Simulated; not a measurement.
HfRu, DFT, PBE, all-electron LAPW, scalar-relativistic, run on 1 thread of Arm Neoverse V1 on a shared host.

The cell is COD entry 1523508, as deposited and not checked against the literature; nothing was relaxed. The listed cell was then made from it by scaling, straining or moving an atom.

Command: `dft run input.yaml --threads 1 --pin off --max-ram 2048MiB --backend cpu --events-out ev --progress --plain --runs-dir out`

```yaml
crystal:
  lattice:
    - [3.12825, 0.0, 0.0]
    - [0.0, 3.12825, 0.0]
    - [0.0, 0.0, 3.225]
  atoms:
    - { symbol: Hf, position: [0.0, 0.0, 0.0] }
    - { symbol: Ru, position: [0.5, 0.5, 0.5] }
kpoints:
  mp_grid: { grid: [11, 11, 11] }
scf:
  occupations: { method: fermi_dirac, width: 0.08 }
hamiltonian:
  xc: pbe
  pseudopotentials: { kind: all_electron, lapw: { basis_error: 0.0005 } }
output:
  forces: true
  stress: true
  eigenvalues: true
```

Question: How large is the problem that the program sets up?

Answer: 126 irreducible k-points, 373 plane waves at Γ, 45 bands.

Question: Estimate the wall time and the peak memory.

Answer: 85 s of wall time for 11 SCF iterations, with a peak of 0.73 GiB. Times on shared machines scatter by tens of per cent.

Question: And the same cell and mesh by PAW (frozen-core files), asked for forces, stress, eigenvalues, efg, on the same hardware?

Answer: 8.8 s, peak memory 0.45 GiB.

Question: And the same cell and mesh by crystal-made all-electron datasets, asked for forces, stress, eigenvalues, efg, on the same hardware?

Answer: 40 s, peak memory 0.87 GiB.
